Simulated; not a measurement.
**Ca$_{3}$PbO: do energies and stresses tell the same story?**

All numbers below come from DFT PBEsol, scalar-relativistic, plane waves, PAW.

Settings: cutoff 420 eV, Γ-centred mesh 8×8×8 on the computed 5-atom cell, Gaussian smearing of 0.10 eV; no spin polarisation.

Relaxed cell: Pm-3m, a = 4.799 Å, b = 4.799 Å, c = 4.799 Å, α = 90.00°, β = 90.00°, γ = 90.00°, 5 atoms in the primitive cell. Whether it is the stable form of this composition wasn't checked.

Energies at zero smearing and pressures from the stress tensor, at volumes with shape and atoms relaxed:
```
V (Å³/atom) E − E(first) (meV/atom) P (GPa)
     19.457                     0.00     9.61
     20.121                   -33.36     6.59
     20.784                   -55.22     4.03
     21.447                   -67.25     1.85
     22.111                   -70.98     0.00
     22.774                   -67.62    -1.58
     23.437                   -58.22    -2.92
     24.322                   -37.83    -4.41
```

Task: Check P = −dE/dV between neighbouring volumes, and get the bulk modulus from the pressures alone.

Result: With 1 eV/Å³ = 160.2 GPa:
```tsv
middle V (Å³/atom)	−ΔE/ΔV (GPa)	mean P (GPa)
19.789	8.058	8.101
20.452	5.279	5.310
21.116	2.906	2.940
21.779	0.901	0.924
22.442	-0.812	-0.791
23.106	-2.270	-2.251
23.879	-3.693	-3.667
```

The two differ by 0.04 GPa at most. The mean of two end pressures misses the average over a step by about ΔV² P″/12, up to 0.04 GPa here; with that taken off 0.00 GPa remains. Around V = 22.111 Å³/atom, the two neighbours give B = −V ΔP/ΔV = 22.111 × 3.43 / 1.327 = 57.2 GPa, against B0 = 56.9 GPa from the Birch–Murnaghan fit of the energies.

Spin–orbit coupling is left out, which can shift energies with elements as heavy as these.

Wall times with 5 atoms in the input, where recorded: PBEsol single point (5 runs), 5.2 to 50 s each; PBEsol cell relaxation, 38 s. They ran on one thread of Arm Neoverse V2. Launch command: `dft run input.yaml --threads 1 --pin off --max-ram 2560MiB --backend cpu --events-out ev --progress --plain --runs-dir out`. The times give a sense of scale, and aren't a controlled comparison. The hosts were shared, so the times are rough. The program was a development build.
